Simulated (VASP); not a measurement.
SnS:

```xyz
2
Lattice="0.0000 2.9000 2.9000 2.9000 0.0000 2.9000 2.9000 2.9000 0.0000" Properties=species:S:1:pos:R:3 pbc="T T T"
Sn    2.9000    2.9000    2.9000
S     0.0000    0.0000    0.0000
```

Measurements of this composition are mostly on another form, of space group No. 62.

| Item | Value |
| --- | --- |
| Program | VASP 6.6.1 |
| Task | relaxation of cell and atoms |
| Functional | LDA |
| Potentials or basis | VASP PAW LDA potentials, release 64 (Sn_d, S) |
| Cutoff | 600 eV |
| k mesh | 10 × 10 × 10 |
| Occupations | gaussian, width 0.03 eV |
| Spin | no spin polarisation |

At the start: pressure -3.2 GPa; volume 24.39 Å³/atom.

Q: Where does the relaxation end?

A: Over 3 steps the energy falls by 13.3 meV/atom and the volume is 23.10 Å³/atom (-5.3 %); space group Fm-3m (No. 225, to 0.05 Å).

The path:
```
step  energy change (eV)  largest force (eV/Å)  pressure (GPa)  volume (Å³)
   1              0.0000                0.0000           -3.16        48.78
   2             -0.0240                0.0000            1.09        45.46
   3             -0.0266                0.0000            0.05        46.20
```

Final structure:
```
CELL_PARAMETERS angstrom
0.00000 2.84805 2.84805
2.84805 0.00000 2.84805
2.84805 2.84805 0.00000
ATOMIC_POSITIONS crystal
Sn 0.50000 0.50000 0.50000
S 0.00000 0.00000 0.00000
```

Time and hardware: the LDA cell relaxation behind this (2 atoms in its input) took 30 s of wall time on one MPI rank of Intel Xeon 6975P-C (Granite Rapids). Command: `mpirun -np 1 vasp_std > vasp.out`. The host was shared, so the time is rough.
